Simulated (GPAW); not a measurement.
## Ga4Se5 in GPAW: the effect of functional

Slab: Ga4Se5, a slab with vacuum.

```
CELL_PARAMETERS angstrom
3.85746 0.00000 0.00000
0.00000 5.62346 0.00000
0.00000 0.00000 22.93153
ATOMIC_POSITIONS crystal
Ga 0.50000 0.50902 0.32706
Se 0.00000 0.23643 0.32763
Se 0.50000 0.73643 0.41798
Ga 0.00000 0.00902 0.41854
Se 0.00000 0.25911 0.50000
Ga 0.00000 0.00902 0.58146
Se 0.50000 0.73643 0.58202
Se 0.00000 0.23643 0.67237
Ga 0.50000 0.50902 0.67294
```

The cell isn't the ideal one: the (0 1 0) slab of Ga2Se3, cut from the database cell, not relaxed.

Alike in all runs:

| Property | Result |
| --- | --- |
| Program | GPAW 26.7.0 |
| Task | relaxation of the atoms |
| Cutoff | 450 eV |
| Basis | pw |
| k mesh | 4 × 3 × 1 |
| Occupations | fermi-dirac, width 0.05 eV |
| Spin | no spin polarisation |

Each run relaxes the cell or the atoms first.

```csv
functional,potentials or basis,gap on the mesh (eV),work function (eV)
LDA,the program's PAW data sets (release 1.2.1) made for this functional,0.15,4.86
PBEsol,PAW data sets generated in the run's folder for this functional,0.13,4.66
RPBE,the program's PAW data sets (release 1.2.1) made for this functional,?,?
```

Question: What does the run with functional RPBE give?

Answer: gap on the mesh none; work function 4.57 eV.

Caveats: some runs use coarse meshes; the real-space grid changes only in steps as the cell moves; the Fermi level lies in a gap (some runs).

A k mesh can miss the band edges.

A gap of «none» marks a metal or a gap under the smearing width.

Runs at the PBE level aren't shown here.

Wall-clock times with 9 atoms in the input: RPBE relaxation, 11 min; LDA relaxation, 16 min; PBEsol relaxation, 20 min. They ran on one thread of AMD EPYC 7R13 (Zen 3). Each time covers all that its run computed. The hosts were shared with other jobs, which can slow a run.
